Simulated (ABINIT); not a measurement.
Crystal: SrAlSiH.

```
Sr Si Al H
1.0
     4.22939    0.00000    0.00000
    -2.11470    3.66276    0.00000
     0.00000    0.00000    4.96478
Sr Si Al H
1 1 1 1
Direct
  0.00000 0.00000 0.00018
  0.33333 0.66667 0.55473
  0.66667 0.33333 0.46043
  0.66667 0.33333 0.10765
```

The cell comes from a database or a generator and needn't be the stable form of this composition.

Base run:

* Program: ABINIT 10.8.3 (patched build)
* Functional: LDA
* Potentials or basis: PseudoDojo NC SR LDA v0.4 stringent
* Cutoff: 844 eV
* k mesh: 5 × 5 × 4
* Occupations: fermi-dirac, width 0.05 eV
* Spin: no spin polarisation

Its results: band gap on the k mesh 0.61 eV, indirect (least direct gap 1.49 eV); pressure -3.7 GPa; largest force 0.038 eV/Å.

Question: The run is repeated on the same cell with these changes: functional from LDA to PBEsol; potentials or basis from PseudoDojo NC SR LDA v0.4 stringent to PseudoDojo NC SR PBEsol v0.4.1 standard; cutoff from 844 eV to 980 eV. What comes out?

Answer: Band gap on the k mesh 0.64 eV, indirect (least direct gap 1.51 eV); pressure -1.9 GPa; largest force 0.073 eV/Å.

Caveats: an odd mesh through Γ misses points on the zone boundary, where band edges often lie; the cutoff is short for stress, so the pressure is rough (some runs).

Wall-clock times with 4 atoms in the input: LDA single point, 55 s; PBEsol single point, 68 s. They ran on one thread of Intel Xeon at 2.7 GHz. Launch command: `abinit run.abi > log 2>&1`. This isn't a like-for-like benchmark. The hosts were shared with other jobs, which can slow a run.
